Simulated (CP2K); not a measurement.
Runs of CP2K 2026.2 on LaSb. The structure is cubic, space group Fm-3m (No. 225). Conventional cell: a = 6.490 Å, b = 6.490 Å, c = 6.490 Å, α = 90.00°, β = 90.00°, γ = 90.00°. Around La (site symmetry m-3m) lie 6 Sb at 3.24 to 3.25 Å. Sb (site symmetry m-3m) has 6 La at 3.24 to 3.25 Å as nearest neighbours. 

```tsv
level	cutoff of the non-local correlation (Ry)	gap on the mesh (eV)	pressure (GPa)	relaxed volume (Å³/atom)
LDA	-	none	0.0	(a)
vdW-DF2	300	none	0.0	37.52
PBE	-	none	0.0	35.38
PBEsol	-	none	0.0	34.32
```

Alike in all rows: task relaxation of cell and atoms; potentials or basis GTH_POTENTIALS La GTH-PBE-q11; POTENTIAL_UZH Sb GTH-PBE-q5; TZVP-MOLOPT-SR-GTH, TZVP-MOLOPT-PBE-GTH basis; no spin polarisation; cell relaxed; k mesh 6 × 6 × 6; smearing fermi-dirac 0.05 eV.

Problem. Estimate the missing entries.

Solution. (a) 33.89.

Caveats: the basis of atomic orbitals isn't converged, which shifts pressures, moduli and gaps; the potentials were made for another functional, which shifts forces and pressure (some runs); the run breaks the cell's symmetry a little (some runs).

A k mesh can miss the band edges, and the runs leave out spin-orbit coupling on La, Sb.

A gap of «none» marks a metal or a gap under the smearing width.

Wall-clock times with 2 atoms in the input: PBEsol cell relaxation, 4.5 min; PBE cell relaxation, 4.7 min; LDA cell relaxation, 5.1 min; vdW-DF2 cell relaxation, 7.1 min. They ran on one thread of Intel Xeon Platinum 8488C (Sapphire Rapids). Each time covers all that its run computed. The hosts were shared with other jobs, which can slow a run.
